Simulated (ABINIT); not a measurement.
## NaTiO2 in ABINIT: convergence with tolvrs

Input of the first run (tolvrs 0.01); the others differ in this setting and in those tied to it:

The input run.abi:

```
pp_dirpath "./"
pseudos "Ti.upf, Na.upf, O.upf"

acell 3*1.0 Angstrom
rprim
     1.5065914500     0.8698309792     5.3990454898
    -1.5065914500     0.8698309792     5.3990454898
     0.0000000000    -1.7396619584     5.3990454898
ntypat 3
znucl 22 11 8
natom 4
typat 1 2 3 3
xcart
     0.0787293415    -0.0680492885    15.3908908868
    -0.0866128097    -0.0047142530     0.0236601014
     0.0148815054    -0.0750450559     7.3214903472
     0.0890868920    -0.0027105311    23.4154912947
chkprim 0
chksymtnons 0
tolsym 1.0e-6

ecut 44.0

kptopt 1
ngkpt 5 5 5
nshiftk 1
shiftk 0.0 0.0 0.0

ixc 11

nband 21
occopt 6
tsmear 0.1 eV

nstep 100
tolvrs 0.01

iomode 3
prtwf 0
prtden 0
prteig 0
prtebands 0
prtvol 2
```

Potentials or basis: PseudoDojo NC SR PBE v0.5 standard.

Run with:

```console
$ abinit run.abi > log 2>&1
```

The cell isn't the ideal one: atoms moved at random, drawn with an rms of 0.05 Å.

The cell comes from a database or a generator and needn't be the stable form of this composition.

Hardware: 1 thread of Arm Neoverse V1, with other jobs on the host.

```tsv
tolvrs	energy less the tightest run (meV/atom)	pressure (GPa)	SCF cycles	CPU time (s)	peak memory (GiB)
0.01	0.00	0.83	10	370	0.21
0.001	0.00	0.92	11	400	0.21
0.0001	0.00	0.92	11	400	0.21
1e-05	0.00	0.92	11	410	0.21
1e-06	0.00	0.92	12	450	0.21
1e-08	0.00	0.92	14	510	0.21
1e-10	0.00	0.92	16	560	0.21
1e-13	0.00	0.92	20	680	0.21
```

Against the tightest run, the energy stays within 1 meV/atom from 0.01 on; the pressure stays within 0.1 GPa from 0.01 on. The tightest run that finished is the yardstick and may itself not be fully converged.

Caveat, for the tightest run too: the k mesh is coarse (spacing up to 0.49 Å⁻¹), so the values aren't converged; an odd number of electrons without spin polarisation forces a metal; a magnetic or distorted state may lie lower.
